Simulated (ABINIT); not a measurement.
The system is MnSe.

```
Se Mn
1.0
     0.00000    2.91000    2.91000
     2.91000    0.00000    2.91000
     2.91000    2.91000    0.00000
Se Mn
1 1
Direct
  0.75000 0.75000 0.75000
  0.00000 0.00000 0.00000
```

- Program: ABINIT 10.8.3 (patched build)
- Task: single point
- Functional: PBE
- Potentials or basis: JTH PAW PBE v2.0
- Cutoff: 707 eV
- k mesh: 8 × 8 × 8
- Occupations: fermi-dirac, width 0.05 eV
- Spin: collinear spin, ferromagnetic start
- Starting moments: [0.0, 4.0] μB

On this cell: pressure 2.8 GPa; largest force zero by symmetry; net moment 4.89 μB per cell; site moments Se +0.09; Mn +4.16 μB; band gap on the k mesh none (metal or under the smearing width).

The same run follows on a disturbed copy (atoms moved at random, drawn with an rms of 0.05 Å):

```
CELL_PARAMETERS angstrom
0.00000 2.91000 2.91000
2.91000 0.00000 2.91000
2.91000 2.91000 0.00000
ATOMIC_POSITIONS crystal
Se 0.74046 0.76411 0.75328
Mn 0.98277 0.00222 0.01638
```

Q: What changes?

A: The energy (extrapolated to zero smearing) moves by +4.9 meV/atom; pressure 2.9 GPa; largest force 0.330 eV/Å; net moment 4.89 μB per cell; site moments Se +0.09; Mn +4.17 μB; band gap on the k mesh none (metal or under the smearing width).

Forces in eV/Å, atoms in the order of the input:
```
Se   0.037  0.092 -0.315
Mn  -0.037 -0.092  0.315
```

Stress tensor (GPa, compression positive):
```
 2.93  1.38 -0.39
 1.38  2.93 -0.13
-0.39 -0.13  2.81
```

Caveats: a cell with one magnetic atom can't hold antiferromagnetic order, which such compounds often take; semilocal functionals often make such compounds metallic where correlation or magnetic order opens a gap, which also shifts bond lengths.

Of two timed runs behind this (PBE single point; inputs of 2 atoms), the shorter took 1.9 min of wall time and the longer 15 min, on one thread of Arm Neoverse V1 or Arm Neoverse V2. Launch command: `abinit run.abi > log 2>&1`. The hosts were shared, so the times are rough.
